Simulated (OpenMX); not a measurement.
# Ti4Mo3 in OpenMX: reference runs

How does Ti4Mo3 come out in PBE? The cell is run as given.

All numbers are computed with OpenMX 3.8.5; they aren't measurements. Logs are shortened: lines on timing, memory, paths and dates and some standing lists are left out, and cuts for length are marked.

## Step 1: The cell of the first run

The cell holds a slab with vacuum, 7 atoms: a = 2.848 Å, b = 2.848 Å, c = 27.752 Å, α = 90.00°, β = 90.00°, γ = 111.95°.

## Step 2: Single point, PBE (the (0 0 1) slab of TiMo, cut from the database cell, not relaxed)

Input file Ti4Mo3.dat:

```
System.CurrrentDirectory             ./
System.Name                          Ti4Mo3
DATA.PATH                            ./DFT_DATA13
level.of.stdout                      1
level.of.fileout                     1
Species.Number                       3
<Definition.of.Atomic.Species
  Ti  Ti7.0-s3p2d2           Ti_PBE13
  Mo  Mo7.0-s3p2d2           Mo_PBE13
  E   H7.0-s2p1              E
Definition.of.Atomic.Species>

Atoms.Number                         9
Atoms.SpeciesAndCoordinates.Unit     FRAC
<Atoms.SpeciesAndCoordinates
    1  Ti    0.5000000000    0.5000000000    0.2702491907   6.000  6.000
    2  Mo    0.0000000000    0.0000000000    0.3468327938   7.000  7.000
    3  Ti    0.5000000000    0.5000000000    0.4234163969   6.000  6.000
    4  Mo    0.0000000000    0.0000000000    0.5000000000   7.000  7.000
    5  Ti    0.5000000000    0.5000000000    0.5765836031   6.000  6.000
    6  Mo    0.0000000000    0.0000000000    0.6531672062   7.000  7.000
    7  Ti    0.5000000000    0.5000000000    0.7297508093   6.000  6.000
    8  E     0.5000000000    0.5000000000    0.8090239052   0.000  0.000
    9  E     0.5000000000    0.5000000000    0.1909760948   0.000  0.000
Atoms.SpeciesAndCoordinates>

Atoms.UnitVectors.Unit               Ang
<Atoms.UnitVectors
     2.8479936316    0.0000000000    0.0000000000
    -1.0646527624    2.6415113517    0.0000000000
     0.0000000000    0.0000000000   27.7521645102
Atoms.UnitVectors>

scf.XcType                           GGA-PBE
scf.SpinPolarization                 off
scf.ElectronicTemperature            580.226
scf.energycutoff                     400.0
scf.maxIter                          100
scf.EigenvalueSolver                 band
scf.Kgrid                            11 11 1
scf.Mixing.Type                      rmm-diisk
scf.Init.Mixing.Weight               0.05
scf.Min.Mixing.Weight                0.001
scf.Max.Mixing.Weight                0.3
scf.Mixing.History                   25
scf.Mixing.StartPulay                8
scf.criterion                        1.0e-8
MD.Type                              nomd
```

Potentials or basis: OpenMX 2013 PBE set, Ti7.0-s3p2d2, Mo7.0-s3p2d2, grid cutoff 400 Ry.

Launch:

```bash
$ openmx Ti4Mo3.dat -nt 1 > Ti4Mo3.std
```

Ti4Mo3.out:

```text
Required cutoff energy (Ryd) for 3D-grids = 400.0000
      Used cutoff energy (Ryd) for 3D-grids = 405.5992, 405.5992, 405.1230
  Num. of grids of a-, b-, and c-axes = 32, 32, 336

  Num.Grid1.    32
  Num.Grid2.    32
  Num.Grid3.   336

  Cell_Volume =   1408.915230133009 (Bohr^3)
  GridVol     =      0.004094921963 (Bohr^3)
  Cell vectors (bohr) of the grid cell (gtv)
    gtv_a =  0.168185236904,  0.000000000000,  0.000000000000
    gtv_b = -0.062871937310,  0.155991645326,  0.000000000000
    gtv_c =  0.000000000000,  0.000000000000,  0.156083293197
    |gtv_a| =  0.168185236904
    |gtv_b| =  0.168185236905
    |gtv_c| =  0.156083293197

***********************************************************

***********************************************************
                  SCF history at MD= 1
***********************************************************

   SCF=   1  NormRD=  1.000000000000  Uele= -101.478132312623
   SCF=   2  NormRD= 23.761481988437  Uele= -98.111159593420
   SCF=   3  NormRD= 23.403352630699  Uele= -98.124478443555
   SCF=   4  NormRD= 11.650504251349  Uele= -98.644504067890
   SCF=   5  NormRD=  3.611503813184  Uele= -99.161224244594
   SCF=   6  NormRD=  2.446557559070  Uele= -99.396440198946
   SCF=   7  NormRD=  2.100253249067  Uele= -99.649400342462
   SCF=   8  NormRD=  1.579938450479  Uele= -100.178194874333
   SCF=   9  NormRD=  6.368053080957  Uele= -101.138845257481
   SCF=  10  NormRD=  1.302535258482  Uele= -100.964740916741
[... 11 lines left out ...]
   SCF=  22  NormRD=  0.000401112477  Uele= -101.105181872788
   SCF=  23  NormRD=  0.000104549258  Uele= -101.105192314067
   SCF=  24  NormRD=  0.000062541457  Uele= -101.105195082801
   SCF=  25  NormRD=  0.000003566055  Uele= -101.105197336632
   SCF=  26  NormRD=  0.000000828970  Uele= -101.105196670951
   SCF=  27  NormRD=  0.000000295704  Uele= -101.105196967446
   SCF=  28  NormRD=  0.000000217092  Uele= -101.105197080482
   SCF=  29  NormRD=  0.000000112688  Uele= -101.105197111587
   SCF=  30  NormRD=  0.000000032383  Uele= -101.105197129774
   SCF=  31  NormRD=  0.000000011145  Uele= -101.105197133557

***********************************************************
        Total energy (Hartree) at MD = 1
***********************************************************

  Uele.       -101.105197133557

  Ukin.        163.121510525967
  UH0.       -5837.409747516870
  UH1.           0.074633032437
  Una.        -223.983144414143
  Unl.          30.971582630178
  Uxc0.        -32.459319432934
  Uxc1.        -32.459319432934
  Ucore.      5485.014601187784
  Uhub.          0.000000000000
  Ucs.           0.000000000000
  Uzs.           0.000000000000
  Uzo.           0.000000000000
  Uef.           0.000000000000
  UvdW           0.000000000000
  Utot.       -447.129203420514

  Note:
[... 19 lines left out ...]
  (see also PRB 72, 045121(2005) for the energy contributions)

  Chemical potential (Hartree)      -0.190380589292

***********************************************************
           Eigenvalues (Hartree) of SCF KS-eq.
***********************************************************

   Chemical Potential (Hatree) =  -0.19038058929197
   Number of States            =  89.99999999999991
   Eigenvalues
              Up-spin           Down-spin

   kloop=0
   k1=  -0.45454 k2=  -0.45455 k3=   0.00000

    1   -2.40153089141890  -2.40153089141890
    2   -2.40151066299489  -2.40151066299489
    3   -2.39938833116159  -2.39938833116159
    4   -2.27156182378845  -2.27156182378845
    5   -2.27156181149108  -2.27156181149108
    6   -2.25859316561035  -2.25859316561035
[... 45 lines left out ...]
   52   -0.10143822470846  -0.10143822470846
   53   -0.08164295375702  -0.08164295375702
   [... 90 higher levels ...]

   kloop=1
   k1=  -0.45454 k2=  -0.36364 k3=   0.00000

    1   -2.40173093786833  -2.40173093786833
    2   -2.40172283306498  -2.40172283306498
    3   -2.39961414308278  -2.39961414308278
    4   -2.27171752372365  -2.27171752372365
    5   -2.27171703341636  -2.27171703341636
    6   -2.25874758683494  -2.25874758683494
[... 45 lines left out ...]
   52   -0.10092162191163  -0.10092162191163
   53   -0.09686560881862  -0.09686560881862
   [... 90 higher levels ...]

   [... 58 further k-points ...]

   kloop=60
   k1=   0.00000 k2=  -0.00000 k3=   0.00000

    1   -2.40697530971848  -2.40697530971848
    2   -2.40694557785704  -2.40694557785704
    3   -2.40482117539076  -2.40482117539076
    4   -2.27557479154570  -2.27557479154570
    5   -2.27557432321602  -2.27557432321602
    6   -2.26272987839847  -2.26272987839847
[... 45 lines left out ...]
   52   -0.14754947404743  -0.14754947404743
   53   -0.12933898120204  -0.12933898120204
   [... 90 higher levels ...]

***********************************************************
                   Mulliken populations
***********************************************************

  Total spin moment (muB)   0.000000000

                    Up spin      Down spin     Sum           Diff
      1   Ti      6.025286820  6.025286820  12.050573639   0.000000000
      2   Mo      6.907596289  6.907596289  13.815192579   0.000000000
      3   Ti      6.085985891  6.085985891  12.171971782   0.000000000
      4   Mo      6.916900950  6.916900950  13.833801900   0.000000000
      5   Ti      6.085985891  6.085985891  12.171971782   0.000000000
      6   Mo      6.907596289  6.907596289  13.815192578   0.000000000
      7   Ti      6.025286820  6.025286820  12.050573640   0.000000000
      8    E      0.022680525  0.022680525   0.045361050   0.000000000
      9    E      0.022680525  0.022680525   0.045361050   0.000000000

 Sum of MulP: up   =    45.00000 down          =    45.00000
              total=    90.00000 ideal(neutral)=    90.00000

  Decomposed Mulliken populations

    1   Ti          Up spin      Down spin     Sum           Diff
            multiple
  s           0    0.994610925  0.994610925   1.989221850   0.000000000
   sum over m      0.994610925  0.994610925   1.989221850   0.000000000
  s           1    0.353399861  0.353399861   0.706799722   0.000000000
   sum over m      0.353399861  0.353399861   0.706799722   0.000000000
  s           2    0.006984243  0.006984243   0.013968486   0.000000000
   sum over m      0.006984243  0.006984243   0.013968486   0.000000000
   sum over m+mul  1.354995029  1.354995029   2.709990057   0.000000000
  px          0    0.986783029  0.986783029   1.973566058   0.000000000
  py          0    0.986765642  0.986765642   1.973531285   0.000000000
  pz          0    0.991851395  0.991851395   1.983702790   0.000000000
   sum over m      2.965400066  2.965400066   5.930800133   0.000000000
  px          1    0.099645498  0.099645498   0.199290996   0.000000000
  py          1    0.102358982  0.102358982   0.204717964   0.000000000
  pz          1    0.104994084  0.104994084   0.209988168   0.000000000
   sum over m      0.306998564  0.306998564   0.613997128   0.000000000
   sum over m+mul  3.272398630  3.272398630   6.544797261   0.000000000
  d3z^2-r^2   0    0.255109303  0.255109303   0.510218606   0.000000000
  dx^2-y^2    0    0.285081813  0.285081813   0.570163627   0.000000000
  dxy         0    0.307259514  0.307259514   0.614519028   0.000000000
  dxz         0    0.278357753  0.278357753   0.556715507   0.000000000
  dyz         0    0.292360984  0.292360984   0.584721967   0.000000000
   sum over m      1.418169368  1.418169368   2.836338736   0.000000000
  d3z^2-r^2   1   -0.000654323 -0.000654323  -0.001308647   0.000000000
  dx^2-y^2    1   -0.003096507 -0.003096507  -0.006193013   0.000000000
  dxy         1   -0.006557718 -0.006557718  -0.013115436   0.000000000
  dxz         1   -0.005386739 -0.005386739  -0.010773478   0.000000000
  dyz         1   -0.004580920 -0.004580920  -0.009161840   0.000000000
   sum over m     -0.020276207 -0.020276207  -0.040552415   0.000000000
   sum over m+mul  1.397893160  1.397893160   2.795786321   0.000000000
[... 193 lines left out ...]
    8    E          Up spin      Down spin     Sum           Diff
            multiple
  s           0    0.012202322  0.012202322   0.024404644   0.000000000
   sum over m      0.012202322  0.012202322   0.024404644   0.000000000
  s           1    0.006274125  0.006274125   0.012548249   0.000000000
   sum over m      0.006274125  0.006274125   0.012548249   0.000000000
   sum over m+mul  0.018476447  0.018476447   0.036952893   0.000000000
  px          0    0.003468653  0.003468653   0.006937307   0.000000000
  py          0    0.004370346  0.004370346   0.008740693   0.000000000
  pz          0   -0.003634921 -0.003634921  -0.007269842   0.000000000
   sum over m      0.004204079  0.004204079   0.008408157   0.000000000
   sum over m+mul  0.004204079  0.004204079   0.008408157   0.000000000

    9    E          Up spin      Down spin     Sum           Diff
            multiple
  s           0    0.012202322  0.012202322   0.024404644   0.000000000
   sum over m      0.012202322  0.012202322   0.024404644   0.000000000
  s           1    0.006274125  0.006274125   0.012548249   0.000000000
   sum over m      0.006274125  0.006274125   0.012548249   0.000000000
   sum over m+mul  0.018476447  0.018476447   0.036952893   0.000000000
  px          0    0.003468653  0.003468653   0.006937307   0.000000000
  py          0    0.004370346  0.004370346   0.008740693   0.000000000
  pz          0   -0.003634921 -0.003634921  -0.007269842   0.000000000
   sum over m      0.004204079  0.004204079   0.008408157   0.000000000
   sum over m+mul  0.004204079  0.004204079   0.008408157   0.000000000

***********************************************************
       xyz-coordinates (Ang) and forces (Hartree/Bohr)
***********************************************************

<coordinates.forces
  9
    1    Ti     0.89167   1.32076   7.50000  -0.000000000015  0.000000000044  0.009476385543
    2    Mo     0.00000   0.00000   9.62536   0.000000000056 -0.000000000045 -0.013742440078
    3    Ti     0.89167   1.32076  11.75072  -0.000000000017  0.000000000013  0.002420068353
    4    Mo     0.00000   0.00000  13.87608   0.000000000019 -0.000000000019 -0.000000000031
    5    Ti     0.89167   1.32076  16.00144  -0.000000000018  0.000000000013 -0.002420068277
    6    Mo     0.00000   0.00000  18.12680   0.000000000056 -0.000000000045  0.013742440018
    7    Ti     0.89167   1.32076  20.25216  -0.000000000015  0.000000000043 -0.009476385516
    8     E     0.89167   1.32076  22.45216  -0.000000000033 -0.000000000002  0.000500162087
    9     E     0.89167   1.32076   5.30000  -0.000000000033 -0.000000000002 -0.000500162087
coordinates.forces>

***********************************************************
       Fractional coordinates of the final structure
***********************************************************

     1     Ti     0.50000000000000   0.50000000000000   0.27024919070000
     2     Mo     0.00000000000000   0.00000000000000   0.34683279380000
     3     Ti     0.50000000000000   0.50000000000000   0.42341639690000
     4     Mo     0.00000000000000   0.00000000000000   0.50000000000000
     5     Ti     0.50000000000000   0.50000000000000   0.57658360310000
     6     Mo     0.00000000000000   0.00000000000000   0.65316720620000
     7     Ti     0.50000000000000   0.50000000000000   0.72975080930000
     8      E     0.50000000000000   0.50000000000000   0.80902390520000
     9      E     0.50000000000000   0.50000000000000   0.19097609480000
```

Wall time 8.2 min (1 thread of Arm Neoverse V1, shared host); peak memory 1.9 GiB.

Results:

* Free energy: -12167.0912 eV
* Largest force: 0.707 eV/Å
* Band gap on the k mesh: none (metal or under the smearing width)
* Mulliken charges: Ti -0.05, -0.17; Mo +0.18, +0.17 e
* Work function: 4.11 eV

Forces on the atoms (eV/Å):
```
Ti   0.000  0.000  0.487
Mo   0.000  0.000 -0.707
Ti   0.000  0.000  0.124
Mo   0.000  0.000  0.000
Ti   0.000  0.000 -0.124
Mo   0.000  0.000  0.707
Ti   0.000  0.000 -0.487
```

Caveat: Mulliken charges move with the basis; the basis of atomic orbitals isn't converged, which shifts pressures, moduli and gaps.
